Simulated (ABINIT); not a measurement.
# YTe (Fm-3m) in ABINIT: equation of state

Aim: energy against volume of YTe in PBE, for its equilibrium volume and stiffness.

Program: ABINIT 10.8.3 (patched build). These are calculated values, not measurements. Logs are shortened: lines on timing, memory, paths and dates and some standing lists are left out, and cuts for length are marked. The log counts tension as positive stress, the text compression.

## 1. The structure

Symmetry: Fm-3m, No. 225, cubic system. The conventional cell has a = 6.080 Å, b = 6.080 Å, c = 6.080 Å, α = 90.00°, β = 90.00°, γ = 90.00°. Around Te (site symmetry m-3m) lie 6 Y at 3.04 Å. Y (site symmetry m-3m) has 6 Te at 3.04 Å as nearest neighbours.

## 2. Equation of state, PBE

run.abi

```
ndtset 7
getwfk -1
scalecart1 3*0.9795861087
scalecart2 3*0.9864848297
scalecart3 3*0.9932883884
scalecart4 3*1.0000000000
scalecart5 3*1.0066227096
scalecart6 3*1.0131594038
scalecart7 3*1.0196128224

pp_dirpath "./"
pseudos "Te.GGA_PBE-JTH.xml, Y.GGA_PBE-JTH.xml"

acell 3*1.0
rprim
     0.0000000000     5.7447674189     5.7447674189
     5.7447674189     0.0000000000     5.7447674189
     5.7447674189     5.7447674189     0.0000000000
ntypat 2
znucl 52 39
natom 2
typat 1 2
xred
     0.0000000000     0.0000000000     0.0000000000
     0.5000000000     0.5000000000     0.5000000000

ecut 16.0
pawecutdg 32.0

kptopt 1
ngkpt 8 8 8
nshiftk 1
shiftk 0.0 0.0 0.0

ixc 11

nband 13
occopt 3
tsmear 0.05 eV

nstep 100
tolvrs 1.0e-9

iomode 3
prtwf 1
prtden 0
prteig 0
prtebands 0
enunit 1
```

Potentials or basis: JTH PAW PBE v2.0.

Started as:

```bash
abinit run.abi > log 2>&1
```

run.abo:

```text
.Version 10.8.3 of ABINIT
 DATASET    1 : space group Fm -3 m (#225); Bravais cF (face-center cubic)
================================================================================
 Values of the parameters that define the memory need for DATASET  1.
     intxc =       0    ionmov =       0      iscf =      17    lmnmax =      18
     lnmax =       6     mgfft =      30  mpssoang =       3    mqgrid =    3001
     natom =       2  nloc_mem =       2    nspden =       1   nspinor =       1
    nsppol =       1      nsym =      48    n1xccc =       1    ntypat =       2
    occopt =       3   xclevel =       2
       mpw =        1101          nfft =       27000          nkpt =          29
 PAW method is used; the additional fine FFT grid is defined by:
   mgfftf=        45    nfftf =     91125
================================================================================
================================================================================
[... 71 lines left out ...]
 DATASET    7 : space group Fm -3 m (#225); Bravais cF (face-center cubic)
================================================================================
 Values of the parameters that define the memory need for DATASET  7.
     intxc =       0    ionmov =       0      iscf =      17    lmnmax =      18
     lnmax =       6     mgfft =      30  mpssoang =       3    mqgrid =    3001
     natom =       2  nloc_mem =       2    nspden =       1   nspinor =       1
    nsppol =       1      nsym =      48    n1xccc =       1    ntypat =       2
    occopt =       3   xclevel =       2
       mpw =        1249          nfft =       27000          nkpt =          29
 PAW method is used; the additional fine FFT grid is defined by:
   mgfftf=        45    nfftf =     91125
================================================================================
================================================================================

--------------------------------------------------------------------------------
------------- Echo of variables that govern the present computation ------------
--------------------------------------------------------------------------------
 -outvars: echo values of preprocessed input variables --------
            acell      1.0000000000E+00  1.0000000000E+00  1.0000000000E+00 Bohr
              amu      1.27600000E+02  8.89058500E+01
             ecut      1.60000000E+01 Hartree
           enunit           1
           getwfk          -1
              ixc          11
           jdtset        1    2    3    4    5    6    7
         kptrlatt        8    0    0      0    8    0      0    0    8
          kptrlen1     6.36678308E+01
          kptrlen2     6.41162106E+01
          kptrlen3     6.45584053E+01
          kptrlen4     6.49946240E+01
          kptrlen5     6.54250645E+01
          kptrlen6     6.58499145E+01
          kptrlen7     6.62693520E+01
            natom           2
            nband          13
           ndtset           7
            ngfft          30      30      30
          ngfftdg          45      45      45
             nkpt          29
            nstep         100
             nsym          48
           ntypat           2
           occopt           3
        pawecutdg      3.20000000E+01 Hartree
         pawxcdev           0
           prtden           0
        prtebands           0
           prteig           0
            rprim1     0.0000000000E+00  5.6274943613E+00  5.6274943613E+00
                       5.6274943613E+00  0.0000000000E+00  5.6274943613E+00
                       5.6274943613E+00  5.6274943613E+00  0.0000000000E+00
            rprim2     0.0000000000E+00  5.6671259089E+00  5.6671259089E+00
                       5.6671259089E+00  0.0000000000E+00  5.6671259089E+00
                       5.6671259089E+00  5.6671259089E+00  0.0000000000E+00
            rprim3     0.0000000000E+00  5.7062107713E+00  5.7062107713E+00
                       5.7062107713E+00  0.0000000000E+00  5.7062107713E+00
                       5.7062107713E+00  5.7062107713E+00  0.0000000000E+00
            rprim4     0.0000000000E+00  5.7447674189E+00  5.7447674189E+00
                       5.7447674189E+00  0.0000000000E+00  5.7447674189E+00
                       5.7447674189E+00  5.7447674189E+00  0.0000000000E+00
            rprim5     0.0000000000E+00  5.7828133452E+00  5.7828133452E+00
                       5.7828133452E+00  0.0000000000E+00  5.7828133452E+00
                       5.7828133452E+00  5.7828133452E+00  0.0000000000E+00
            rprim6     0.0000000000E+00  5.8203651331E+00  5.8203651331E+00
                       5.8203651331E+00  0.0000000000E+00  5.8203651331E+00
                       5.8203651331E+00  5.8203651331E+00  0.0000000000E+00
            rprim7     0.0000000000E+00  5.8574385220E+00  5.8574385220E+00
                       5.8574385220E+00  0.0000000000E+00  5.8574385220E+00
                       5.8574385220E+00  5.8574385220E+00  0.0000000000E+00
          spgroup         225
           tolvrs      1.00000000E-09
           tsmear      1.83746611E-03 Hartree
            typat      1  2
           useylm           1
           xangst1     0.0000000000E+00  0.0000000000E+00  0.0000000000E+00
                       2.9779417684E+00  2.9779417684E+00  2.9779417684E+00
           xangst2     0.0000000000E+00  0.0000000000E+00  0.0000000000E+00
                       2.9989138803E+00  2.9989138803E+00  2.9989138803E+00
           xangst3     0.0000000000E+00  0.0000000000E+00  0.0000000000E+00
                       3.0195966987E+00  3.0195966987E+00  3.0195966987E+00
           xangst4     0.0000000000E+00  0.0000000000E+00  0.0000000000E+00
                       3.0399999980E+00  3.0399999980E+00  3.0399999980E+00
           xangst5     0.0000000000E+00  0.0000000000E+00  0.0000000000E+00
                       3.0601330351E+00  3.0601330351E+00  3.0601330351E+00
           xangst6     0.0000000000E+00  0.0000000000E+00  0.0000000000E+00
                       3.0800045855E+00  3.0800045855E+00  3.0800045855E+00
           xangst7     0.0000000000E+00  0.0000000000E+00  0.0000000000E+00
                       3.0996229780E+00  3.0996229780E+00  3.0996229780E+00
            xcart1     0.0000000000E+00  0.0000000000E+00  0.0000000000E+00
                       5.6274943613E+00  5.6274943613E+00  5.6274943613E+00
            xcart2     0.0000000000E+00  0.0000000000E+00  0.0000000000E+00
                       5.6671259089E+00  5.6671259089E+00  5.6671259089E+00
            xcart3     0.0000000000E+00  0.0000000000E+00  0.0000000000E+00
                       5.7062107713E+00  5.7062107713E+00  5.7062107713E+00
            xcart4     0.0000000000E+00  0.0000000000E+00  0.0000000000E+00
                       5.7447674189E+00  5.7447674189E+00  5.7447674189E+00
            xcart5     0.0000000000E+00  0.0000000000E+00  0.0000000000E+00
                       5.7828133452E+00  5.7828133452E+00  5.7828133452E+00
            xcart6     0.0000000000E+00  0.0000000000E+00  0.0000000000E+00
                       5.8203651331E+00  5.8203651331E+00  5.8203651331E+00
            xcart7     0.0000000000E+00  0.0000000000E+00  0.0000000000E+00
                       5.8574385220E+00  5.8574385220E+00  5.8574385220E+00
             xred      0.0000000000E+00  0.0000000000E+00  0.0000000000E+00
                       5.0000000000E-01  5.0000000000E-01  5.0000000000E-01
            znucl       52.00000   39.00000

================================================================================

 chkinp: Checking input parameters for consistency, jdtset=   1.

 chkinp: Checking input parameters for consistency, jdtset=   2.
[... 40 lines left out ...]
 getcut: wavevector=  0.0000  0.0000  0.0000  ngfft=  45  45  45
         ecut(hartree)=     32.000   => boxcut(ratio)=   2.17111

--- Pseudopotential description ------------------------------------------------
- pspini: atom type   1  psp file is ./Te.GGA_PBE-JTH.xml
 Pseudopotential format is: paw10
 basis_size (lnmax)=  4 (lmn_size=  8), orbitals=   0   0   1   1
 Spheres core radius: rc_sph= 2.31107438
 Shapefunction is SIN type: shapef(r)=[sin(pi*r/rshp)/(pi*r/rshp)]**2
 Radius for shape functions =  2.10488624
 Compensation charge density is not taken into account in XC energy/potential

- pspini: atom type   2  psp file is ./Y.GGA_PBE-JTH.xml
 Pseudopotential format is: paw10
 basis_size (lnmax)=  6 (lmn_size= 18), orbitals=   0   0   1   1   2   2
 Spheres core radius: rc_sph= 2.22006614
 Shapefunction is BESSEL type: shapef(r,l)=aa(1,l)*jl(q(1,l)*r)+aa(2,l)*jl(q(2,l)*r)
 Radius for shape functions =  1.86063522
 Compensation charge density is not taken into account in XC energy/potential

   2.12920980E+03                                ecore*ucvol(ha*bohr**3)
--------------------------------------------------------------------------------

[... 1219 lines left out ...]
-Cartesian components of stress tensor (GPa)         [Pressure= -9.0009E-01 GPa]
- sigma(1 1)=  9.00092740E-01  sigma(3 2)=  0.00000000E+00
- sigma(2 2)=  9.00092740E-01  sigma(3 1)=  0.00000000E+00
- sigma(3 3)=  9.00092740E-01  sigma(2 1)=  0.00000000E+00

== END DATASET(S) ==============================================================
================================================================================

 -outvars: echo values of variables after computation  --------
            acell      1.0000000000E+00  1.0000000000E+00  1.0000000000E+00 Bohr
           etotal1    -4.7125444689E+01
           etotal2    -4.7127315851E+01
           etotal3    -4.7128708901E+01
           etotal4    -4.7129679520E+01
           etotal5    -4.7130266483E+01
           etotal6    -4.7130500711E+01
           etotal7    -4.7130425958E+01
            fcart1    -0.0000000000E+00 -0.0000000000E+00 -0.0000000000E+00
                      -0.0000000000E+00 -0.0000000000E+00 -0.0000000000E+00
            fcart2    -0.0000000000E+00 -0.0000000000E+00 -0.0000000000E+00
                      -0.0000000000E+00 -0.0000000000E+00 -0.0000000000E+00
            fcart3    -0.0000000000E+00 -0.0000000000E+00 -0.0000000000E+00
                      -0.0000000000E+00 -0.0000000000E+00 -0.0000000000E+00
            fcart4    -0.0000000000E+00 -0.0000000000E+00 -0.0000000000E+00
                      -0.0000000000E+00 -0.0000000000E+00 -0.0000000000E+00
            fcart5    -0.0000000000E+00 -0.0000000000E+00 -0.0000000000E+00
                      -0.0000000000E+00 -0.0000000000E+00 -0.0000000000E+00
[... 38 lines left out ...]
                       0.0000000000E+00  0.0000000000E+00  0.0000000000E+00
           xangst1     0.0000000000E+00  0.0000000000E+00  0.0000000000E+00
                       2.9779417684E+00  2.9779417684E+00  2.9779417684E+00
           xangst2     0.0000000000E+00  0.0000000000E+00  0.0000000000E+00
                       2.9989138803E+00  2.9989138803E+00  2.9989138803E+00
           xangst3     0.0000000000E+00  0.0000000000E+00  0.0000000000E+00
                       3.0195966987E+00  3.0195966987E+00  3.0195966987E+00
           xangst4     0.0000000000E+00  0.0000000000E+00  0.0000000000E+00
                       3.0399999980E+00  3.0399999980E+00  3.0399999980E+00
           xangst5     0.0000000000E+00  0.0000000000E+00  0.0000000000E+00
                       3.0601330351E+00  3.0601330351E+00  3.0601330351E+00
           xangst6     0.0000000000E+00  0.0000000000E+00  0.0000000000E+00
                       3.0800045855E+00  3.0800045855E+00  3.0800045855E+00
           xangst7     0.0000000000E+00  0.0000000000E+00  0.0000000000E+00
                       3.0996229780E+00  3.0996229780E+00  3.0996229780E+00
             xred      0.0000000000E+00  0.0000000000E+00  0.0000000000E+00
                       5.0000000000E-01  5.0000000000E-01  5.0000000000E-01
 Calculation completed.
```

It took 54 s on 1 thread of Intel Xeon 6975P-C (Granite Rapids), shared host; peak memory 0.15 GiB.

Results:

```
Equilibrium volume                      : 29.35 Å³/atom
Bulk modulus                            : 62 GPa
Pressure derivative of the bulk modulus : 4.3
```

Energy against volume, from the lowest point:
| volume (Å³/atom) | energy (meV/atom) |
| --- | --- |
| 26.409 | 68.79 |
| 26.971 | 43.33 |
| 27.533 | 24.38 |
| 28.094 | 11.17 |
| 28.656 | 3.19 |
| 29.218 | 0.00 |
| 29.780 | 1.02 |

Caveat: pressures at fixed basis lie under the slope of the energies. PBE usually gives volumes a little too large and moduli too small.
